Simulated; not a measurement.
## Calculated ³³S NMR of the central transition for SnPS3

Cell: a Materials Project structure (computed, not necessarily an observed phase).

```cif
data_SnPS3
_symmetry_space_group_name_H-M 'P2_1/c'
_symmetry_Int_Tables_number 14
_cell_length_a 6.6306
_cell_length_b 7.7314
_cell_length_c 11.4074
_cell_angle_alpha 90.000
_cell_angle_beta 124.059
_cell_angle_gamma 90.000
loop_
_atom_site_label
_atom_site_type_symbol
_atom_site_symmetry_multiplicity
_atom_site_Wyckoff_symbol
_atom_site_fract_x
_atom_site_fract_y
_atom_site_fract_z
Sn Sn 4 e 0.2615 0.6418 0.2234
P P 4 e 0.6277 0.6041 0.0712
S9 S 4 e 0.8627 0.4970 0.2644
S13 S 4 e 0.7943 0.6843 0.9740
S17 S 4 e 0.4115 0.7965 0.0636
```

One atom of each set is listed.

The numbers come from a DFT calculation (LDA, plane waves and PAW, scalar-relativistic, 420 eV cutoff, Γ-centred 6×4×4 k-points, Fermi–Dirac smearing 0.05 eV).

³³S has I = 3/2 and Q = -69.40 mb (Pyykkö 2018); at 35.2 T its Larmor frequency is ν₀ = 115.2 MHz. Only the quadrupole interaction is simulated: positions count from each site's isotropic chemical shift, and shift anisotropy, dipolar and J coupling are left out.

**Question.** Simulate the second-order pattern (static powder, Gaussian broadening 60 kHz) of site S9 (1 P at 2.03 Å; also 2 Sn at 2.89–3.14 Å).

**Answer.** The calculation gives C_Q = -28.2 MHz and η = 0.57, so ν_Q = 14.1 MHz and the centre of gravity lies at -1663 ppm (-192 kHz).

offset (kHz), height and a bar:
```
   -981.6          0 
   -915.6         15 ####
   -849.7         38 ###########
   -783.7         42 ############
   -717.8         44 #############
   -651.8         47 ##############
   -585.8         50 ###############
   -519.9         54 ################
   -453.9         59 ##################
   -388.0         66 ####################
   -322.0         78 #######################
   -256.1        100 ##############################
   -190.1         89 ###########################
   -124.2         77 #######################
    -58.2         75 ######################
      7.8         74 ######################
     73.7         68 ####################
    139.7         85 #########################
    205.6         93 ############################
    271.6         50 ###############
    337.5         41 ############
    403.5         35 ###########
    469.5         13 ####
    535.4          0
```

At S9 V_zz points along its bond to P (within 4°).

Run time: the run behind this (20 atoms in its input) took 2.5 min of wall time on one thread of Arm Neoverse V2, with a peak memory of 1.5 GiB. The command was `dft run input.yaml --threads 1 --pin off --max-ram 3072MiB --backend cpu --events-out ev --progress --plain --runs-dir out`. The host was shared, and the program was a development build.
